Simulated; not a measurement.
The system is LiO.

```
O Li
1.0
     2.53812    0.00000    0.00000
     0.00000    2.53812    0.00000
     0.00000    0.00000    2.53812
O Li
1 1
Direct
  0.00000 0.00000 0.00000
  0.50000 0.50000 0.50000
```

The cell comes from a database or a generator and needn't be the stable form of this composition.

| Quantity | Value |
| --- | --- |
| Program | unnamed code |
| Task | relaxation of cell and atoms |
| Functional | BLYP |
| Dispersion | D3(BJ) |
| Potentials or basis | built-in PAW |
| Cutoff | 420 eV (not typed: the program's choice for these potentials) |
| k mesh | 10 × 10 × 10 |
| Occupations | fermi-dirac, width 0.05 eV |
| Spin | no spin polarisation |

At the start: volume 8.18 Å³/atom.

Task: Where does the relaxation end?

Result: It ends after 7 steps and the volume is 7.16 Å³/atom (-12.4 %); space group Pm-3m (No. 221, to 0.05 Å).

The path:
```
step  energy change (eV)  largest force (eV/Å)  volume (Å³)
   1              0.0000                0.0000        16.35
   2             -0.0514                0.0000        15.49
   3             -0.0809                0.0000        14.24
   4             -0.0806                0.0000        14.42
   5             -0.0754                0.0000        14.42
   6             -0.0762                0.0000        14.32
   7             -0.0756                0.0000        14.32
```

Final structure:
```
O Li
1.0
     2.42863    0.00000    0.00000
     0.00000    2.42863    0.00000
     0.00000    0.00000    2.42863
O Li
1 1
Cartesian
  0.0000 0.0000 0.0000
  1.2143 1.2143 1.2143
```

Caveat: the plane-wave basis is chosen anew once the cell has moved, so the energies of steps on either side of that aren't comparable; the pressure holds a Pulay correction of +0.9 GPa for the finite cutoff; an odd number of electrons without spin polarisation forces a metal; a magnetic or distorted state may lie lower; pairwise dispersion overbinds metals, which lowers pressure and volume; the PAW data sets come from PBE, with cores solved anew for the run's functional, which leaves a small shift of forces and pressure.

Run time: the BLYP+D3(BJ) cell relaxation behind this (2 atoms in its input) needed 4.2 s (wall time) on 2 threads of Intel Xeon at 2.7 GHz, with a peak memory of 0.31 GiB. Launch command: `dft run input.yaml --threads 2 --pin off --max-ram 5632MiB --backend cpu --events-out ev --progress --plain --runs-dir out`. The host was shared, so the time is rough. The program was a development build.
